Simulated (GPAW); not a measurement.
Al2Cu:

```
Cu Al
1.0
     4.10518    0.00000    0.00000
     0.00000    4.10518    0.00000
     0.00000    0.00000    2.89131
Cu Al
1 2
Direct
  0.00000 0.00000 0.00000
  0.00000 0.50000 0.50000
  0.50000 0.00000 0.50000
```

The cell comes from a database or a generator and needn't be the stable form of this composition.

| Quantity | Value |
| --- | --- |
| Program | GPAW 26.7.0 |
| Task | relaxation of cell and atoms |
| Functional | PBEsol |
| Dispersion | D3 |
| Potentials or basis | PAW data sets generated in the run's folder for this functional |
| Cutoff | 600 eV |
| Basis | pw |
| k mesh | 6 × 6 × 8 |
| Occupations | fermi-dirac, width 0.05 eV |
| Spin | no spin polarisation |

At the start: pressure -3.9 GPa; volume 16.24 Å³/atom.

Question: Where does the relaxation end?

Answer: Over 8 steps the energy falls by 13.1 meV/atom and the volume is 15.54 Å³/atom (-4.3 %); space group P4/mmm (No. 123, to 0.05 Å).

The path:
```csv
step,energy change (eV),largest force (eV/Å),pressure (GPa),volume (Å³)
1,0.0000,0.0000,-3.92,48.73
2,-0.0066,0.0000,-3.46,48.45
3,-0.0301,0.0000,0.52,46.36
4,-0.0307,0.0000,0.26,46.48
5,-0.0330,0.0000,-0.30,46.75
6,-0.0370,0.0000,-0.97,47.06
7,-0.0386,0.0000,-0.71,46.93
8,-0.0393,0.0000,-0.03,46.61
```

Final structure:
```yaml
crystal:
  lattice:
    - [4.09445, 0.00000, 0.00000]
    - [0.00000, 4.09445, 0.00000]
    - [0.00000, 0.00000, 2.78051]
  atoms:
    - { symbol: Cu, position: [0.00000, 0.00000, 0.00000] }
    - { symbol: Al, position: [0.00000, 0.50000, 0.50000] }
    - { symbol: Al, position: [0.50000, 0.00000, 0.50000] }
```

Caveat: with this Cu data set, volumes or pressures lay over 1.5 % or 2 GPa off other programs in two to four cells of ten; the real-space grid changes only in steps as the cell moves; pairwise dispersion overbinds metals, which lowers pressure and volume.

The PBEsol+D3 cell relaxation behind this (3 atoms in its input) took 3.4 min on one thread of Arm Neoverse V1. The host was shared with other jobs, which can slow a run.
